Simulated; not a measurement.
A plane-wave DFT run (scalar-relativistic PAW potentials unless the input names others): input and command.

```yaml
crystal:
  lattice:
    - [9.0, 0.0, 0.0]
    - [0.0, 9.3, 0.0]
    - [0.0, 0.0, 2.6286090694]
  atoms:
    - { symbol: Ti, position: [0.5, 0.5, 0.0], spin: 1.5 }
basis:
  ecutwfc: 420
kpoints:
  mp_grid: { grid: [1, 1, 25] }
hamiltonian:
  xc: pbe
  hubbard: { sites: [{ species: Ti, l: d, u_eff: 40.0 }] }
scf:
  occupations: { method: gaussian, width: 0.05 }
  max_iter: 75
output:
  forces: true
  eigenvalues: true
  stress: true
magnetization:
  spin_polarized: true
```

```bash
dft run input.yaml --threads 2 --pin off --max-ram 5120MiB --backend cpu --events-out ev --progress --plain --runs-dir out
```

Abridged log:
```
Basis set: ecut = 420 eV, 4309 PW (Γ), exchange–correlation on 128×128×36 points (8 copies of the dense FFT grid, shifted against one another)
Bands: 11, of which v1, the nominal top of the filled ones, is band 6 counted from 1 (5 counted from 0)
Symmetry: 8 space group operations
k-points: 13 of 25
SCF iter   1: F=—  HF=-2473.689448 eV  |F-HF|=—  |Δ(HF+E_count)|=         —  Δρ=5.35e-2 (↑5.35e-2 ↓8.18e-3) dr2=1.26e1  dr2_m=1.43e0  M=0.240 μB ∫|m|=0.249 μB  β_m=0.30  ethr=3.10e-3  ⟨swp⟩=7.2  Hψ=2059  notcnv=0
spin=Collinear: Resta preconditioning applied to the charge; magnetization (m = ρ↑ − ρ↓) channel mixes plain (no charge-response kernel on spin).
SCF iter   2: F=—  HF=-2475.772675 eV  |F-HF|=—  |Δ(HF+E_count)|=    2.08e0  Δρ=3.50e-2 (↑3.50e-2 ↓9.25e-3) dr2=4.79e0  dr2_m=7.43e-1  M=0.080 μB ∫|m|=0.094 μB  β_m=0.30  ethr=3.10e-3  ⟨swp⟩=4.1  Hψ=998  notcnv=0  defer=17
SCF iter   3: F=—  HF=-2477.379116 eV  |F-HF|=—  |Δ(HF+E_count)|=    1.61e0  Δρ=1.30e-2 (↑1.20e-2 ↓1.30e-2) dr2=1.22e0  dr2_m=2.45e-2  M=0.831 μB ∫|m|=0.831 μB  β_m=0.30  ethr=3.10e-3  ⟨swp⟩=6.3  Hψ=1591  notcnv=0  defer=14
SCF iter   4: F=—  HF=-2478.524495 eV  |F-HF|=—  |Δ(HF+E_count)|=    1.15e0  Δρ=2.02e-2 (↑2.02e-2 ↓6.61e-3) dr2=1.05e0  dr2_m=3.15e-1  M=0.081 μB ∫|m|=0.087 μB  β_m=0.30  ethr=3.10e-3  ⟨swp⟩=4.6  Hψ=1061  notcnv=0  defer=14
SCF iter   5: F=—  HF=-2479.230509 eV  |F-HF|=—  |Δ(HF+E_count)|=   7.06e-1  Δρ=1.26e-2 (↑1.26e-2 ↓5.35e-3) dr2=2.04e-1  dr2_m=1.55e-1  M=0.080 μB ∫|m|=0.084 μB  β_m=0.30  ethr=3.10e-3  ⟨swp⟩=4.8  Hψ=859  notcnv=0  defer=10
SCF iter   6: F=—  HF=-2479.707285 eV  |F-HF|=—  |Δ(HF+E_count)|=   4.77e-1  Δρ=8.83e-3 (↑8.83e-3 ↓4.00e-3) dr2=9.24e-2  dr2_m=7.93e-2  M=0.080 μB ∫|m|=0.082 μB  β_m=0.30  ethr=1.70e-3  ⟨swp⟩=3.6  Hψ=569  notcnv=0  defer=12
SCF iter   7: F=—  HF=-2479.932844 eV  |F-HF|=—  |Δ(HF+E_count)|=   2.26e-1  Δρ=4.72e-3 (↑4.10e-3 ↓4.72e-3) dr2=1.42e-3  dr2_m=3.91e-2  M=0.080 μB ∫|m|=0.081 μB  β_m=0.30  ethr=7.70e-4  ⟨swp⟩=4.8  Hψ=781  notcnv=0  defer=12
Mixer restart at iter 7: flushing history
spin-set hold released at iteration 7 (site moments contracting): the magnetisation degrees of freedom join the quasi-Newton model from the next iteration; the mixer history was flushed
SCF iter   8: F=—  HF=-2480.061387 eV  |F-HF|=—  |Δ(HF+E_count)|=   1.29e-1  Δρ=3.26e-3 (↑3.18e-3 ↓3.26e-3) dr2=4.80e-5  dr2_m=2.09e-2  M=0.080 μB ∫|m|=0.081 μB  β_m=0.65  ethr=1.18e-5  ⟨swp⟩=3.4  Hψ=642  notcnv=0  defer=12
   ...
SCF iter  18: F=-2480.193008 eV  HF=-2480.193008 eV  |F-HF|=4.14e-9  |Δ(HF+E_count)|=   5.32e-8  Δρ=1.35e-6 (↑1.35e-6 ↓1.23e-6) dr2=1.34e-9  dr2_m=3.20e-9  M=-0.006 μB ∫|m|=0.006 μB  β_m=0.99  ethr=1.00e-12  ⟨swp⟩=2.7  Hψ=1766  notcnv=0
SCF iter  19: F=-2480.193008 eV  HF=-2480.193008 eV  |F-HF|=4.02e-9  |Δ(HF+E_count)|=   1.77e-8  Δρ=1.24e-6 (↑1.09e-6 ↓1.24e-6) dr2=2.33e-10  dr2_m=2.72e-9  M=-0.006 μB ∫|m|=0.006 μB  β_m=0.99  ethr=1.00e-12  ⟨swp⟩=1.0  Hψ=1000  notcnv=0
SCF iter  20: F=-2480.193008 eV  HF=-2480.193008 eV  |F-HF|=9.07e-10  |Δ(HF+E_count)|=   1.05e-7  Δρ=7.93e-7 (↑7.93e-7 ↓5.85e-7) dr2=5.57e-10  dr2_m=9.10e-10  M=-0.004 μB ∫|m|=0.004 μB  β_m=0.79  ethr=1.00e-12  ⟨swp⟩=1.2  Hψ=1176  notcnv=0
SCF iter  21: F=-2480.193008 eV  HF=-2480.193008 eV  |F-HF|=2.27e-10  |Δ(HF+E_count)|=   4.06e-8  Δρ=3.48e-7 (↑3.44e-7 ↓3.48e-7) dr2=2.00e-10  dr2_m=2.19e-10  M=-0.002 μB ∫|m|=0.002 μB  β_m=0.89  ethr=1.00e-12  ⟨swp⟩=1.5  Hψ=1210  notcnv=0
SCF iter  22: F=-2480.193008 eV  HF=-2480.193008 eV  |F-HF|=3.09e-11  |Δ(HF+E_count)|=   1.28e-8  Δρ=1.15e-7 (↑1.15e-7 ↓1.11e-7) dr2=7.53e-12  dr2_m=2.49e-11  M=-0.001 μB ∫|m|=0.001 μB  β_m=0.95  ethr=1.00e-12  ⟨swp⟩=1.2  Hψ=1114  notcnv=0
SCF iter  23: F=-2480.193008 eV  HF=-2480.193008 eV  |F-HF|=1.36e-12  |Δ(HF+E_count)|=   1.38e-9  Δρ=1.04e-8 (↑1.04e-8 ↓9.08e-9) dr2=6.66e-14  dr2_m=1.84e-13  M=0.000 μB ∫|m|=0.000 μB  ethr=1.00e-12  ⟨swp⟩=1.0  Hψ=1045  notcnv=0
SCF 1 converged in 23 iterations: F = -2480.193008 eV  dr2 = 6.66e-14
Symmetry: 1 space group operations
k-points: 13 of 25 (time reversal used)
Starting moments: Σ|m| = 1 μB on 1 of 1 site
SCF iter   1: F=—  HF=-2476.377004 eV  |F-HF|=—  |Δ(HF+E_count)|=         —  Δρ=4.32e-2 (↑4.32e-2 ↓1.40e-2) dr2=1.35e1  dr2_m=4.77e-1  M=0.080 μB ∫|m|=0.101 μB  β_m=0.30  ethr=3.10e-3  ⟨swp⟩=7.5  Hψ=2067  notcnv=0
SCF iter   2: F=—  HF=-2478.352913 eV  |F-HF|=—  |Δ(HF+E_count)|=    1.98e0  Δρ=2.92e-2 (↑2.92e-2 ↓1.02e-2) dr2=6.86e0  dr2_m=2.23e-1  M=0.080 μB ∫|m|=0.082 μB  β_m=0.65  ethr=3.10e-3  ⟨swp⟩=4.0  Hψ=952  notcnv=0  defer=16
WARN: the starting moments were not kept: the SCF closed with an absolute magnetisation of 5.7e-5 μB, where they sum to 1.5 μB in size (1 site). That is at most 0.1 of that sum. Measured as dr2_m measures the in/out step, that magnetisation stands 3.6e-10 eV from none, at or under the dr2_threshold of 1.0e-7 eV: it is no larger than a step whose dr2_m would equal this threshold. The system may hold no moment; this SCF shows only that its start led to no more than that. To try another start: raise the starting moments (crystal.atoms[].spin, magnetization.per_species, magnetization.initial_magne ...
SCF converged after 23 iterations
Magnetization: 0.0001 μB (6.0000 up, 6.0000 down)
Absolute magnetization: 0.0001 μB (∫|ρ↑−ρ↓|, with the PAW one-centre terms)
Spin contamination: 0.0000 ħ² per cell (⟨S²⟩ above its minimum at these occupations)
Per-site moments (μB) at R_I (Å): [(1.68137220e-5, 1.08430124)]
Free energy (F): -2480.193008 eV
Harris-Foulkes:  -2480.193008 eV  (|F-HF|=1.36e-12)
Internal energy: -2480.189417 eV  (E = F + TS)
E sigma→0 (E₀):  -2480.191213 eV
Entropy (-TS):   -0.003591 eV (-3.591 meV/atom)
Fermi energy:    -2.268425 eV
--- Forces (eV/Å), atoms counted from 1 ---
  atom   1  Ti     0.00000000     0.00000000     0.00000000
--- Stress (GPa, compression-positive) ---
        0.089648       0.000000       0.000000
        0.000000       0.068548       0.000000
        0.000000       0.000000      11.645377
  P = ⅓ Tr σ = 3.9345 GPa (39.345 kbar)
Occupation matrices written to <dir>
```

Task: What should be changed?

Result: The fault is an enormous or negative U (hamiltonian.hubbard: not typed → {"sites": [{"species": "Ti", "l": "d", "u_eff": 40.0}]}, the first being the value of the sound run). Setting it back cures it. The run converged all the same, with an energy at zero smearing 15.7 eV/atom above the reference's (the Hamiltonian itself differs), pressure 3.93 GPa (averaged over a cell that holds vacuum), largest force 0.000 eV/Å, no gap on the mesh, so convergence alone doesn't show that an input is right. A reference run on usual settings, whose relaxation ended at this geometry, converged, and the end of its own relaxation has pressure -0.03 GPa (averaged over a cell that holds vacuum), largest force 0.000 eV/Å, no gap on the mesh.

Time: 8.9 s on 2 threads of Arm Neoverse V2 (shared host), peak memory 0.44 GiB.